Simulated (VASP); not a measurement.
**GaSe under changes of volume**

One of the cells (26.308 Å³/atom); the others are scaled copies at fixed shape and fractional positions:

```
Se Ga
1.0
     1.87442    1.08220    8.64628
    -1.87442    1.08220    8.64628
     0.00000   -2.16440    8.64628
Se Ga
2 2
Direct
  0.57597 0.57597 0.57597
  0.75767 0.75767 0.75767
  0.95354 0.95354 0.95354
  0.04681 0.04681 0.04681
```

Measurements of this composition are mostly on another form, of space group No. 187.

| Quantity | Value |
| --- | --- |
| Program | VASP 6.6.1 |
| Functional | PBE |
| Potentials or basis | VASP PAW PBE potentials, release 64 (Se, Ga_d) |
| Cutoff | 520 eV |
| k mesh | 8 × 8 × 8 |
| Occupations | fermi-dirac, width 0.05 eV |
| Spin | no spin polarisation |

| volume (Å³/atom) | energy over the lowest point (meV/atom) | pressure (GPa) | gap on the mesh (eV) | largest force (eV/Å) |
| --- | --- | --- | --- | --- |
| 25.235 | 45.74 | 6.0 | 1.61 | 0.848 |
| 25.772 | 28.12 | 4.5 | 1.51 | 0.654 |
| 26.308 | ? | ? | ? | ? |
| 27.382 | 1.54 | 0.9 | 1.24 | 0.152 |
| 27.919 | 0.00 | 0.0 | 1.17 | 0.008 |

Q: What does the run at 26.308 Å³/atom give?

A: Energy over the lowest point 15.19 meV/atom; pressure 3.2 GPa; gap on the mesh 1.41 eV; largest force 0.474 eV/Å.

Worked out: A Birch-Murnaghan fit of order 2 (a polynomial in V^(-2/3)) to the other rows has its minimum at 27.90 Å³/atom with B0 = V·E''(V) = 49 GPa at fixed shape and positions, which overstates the stiffness. It gives 15.22 meV/atom at 26.308 Å³/atom, against the run's 15.19, and -dE/dV = 3.2 GPa, against 3.2. A straight line through the other rows of the gap, of slope -4.38 eV per unit of ln V (its deformation potential), gives 1.42 eV, against the run's 1.41.

Energies are extrapolated to zero smearing.

A mesh can miss the band edges. Spin-orbit coupling on Ga, Se is left out.

Cost: 5 timed runs behind this (PBE equation of state; inputs of 4 atoms) took 18 to 20 min of wall time each (median 20 min), on one MPI rank of Intel Xeon Platinum 8259CL (Skylake/Cascade Lake). Launch command: `mpirun -np 1 vasp_std > vasp.out`. The hosts were shared, so the times are rough.
